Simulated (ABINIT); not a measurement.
Crystal: ZnSiP2.

```
CELL_PARAMETERS angstrom
-2.68670 2.68670 5.23003
2.68670 -2.68670 5.23003
2.68670 2.68670 -5.23003
ATOMIC_POSITIONS crystal
Zn 0.75000 0.25000 0.50000
Zn 0.00000 0.00000 0.00000
P 0.14230 0.62500 0.01730
P 0.60770 0.12500 0.98270
P 0.87500 0.85770 0.48270
P 0.37500 0.39230 0.51730
Si 0.25000 0.75000 0.50000
Si 0.50000 0.50000 0.00000
```

The cell is a database's computed one.

Base run:

| Quantity | Value |
| --- | --- |
| Program | ABINIT 10.8.3 (patched build) |
| Functional | PBEsol |
| Potentials or basis | JTH PAW PBE v2.0 |
| Cutoff | 544 eV |
| k mesh | 4 × 4 × 4 |
| Occupations | fermi-dirac, width 0.05 eV |
| Spin | no spin polarisation |

Its results: band gap on the k mesh 1.20 eV, direct; largest force 0.161 eV/Å.

Q: The run is repeated on the same cell with these changes: functional from PBEsol to PBE. What comes out?

A: Band gap on the k mesh 1.32 eV, direct; largest force 0.047 eV/Å.

Caveats: the PAW data sets were made with another functional, which shifts forces and pressure a little (some runs).

A k mesh can miss the band edges.

Wall time of the runs with 8 atoms in the input: PBE single point, 7.8 min; PBEsol single point, 10 min. They ran on one thread of Arm Neoverse N1. Launch command: `abinit run.abi > log 2>&1`. Each time covers all that its run computed. The hosts were shared with other jobs, which can slow a run.
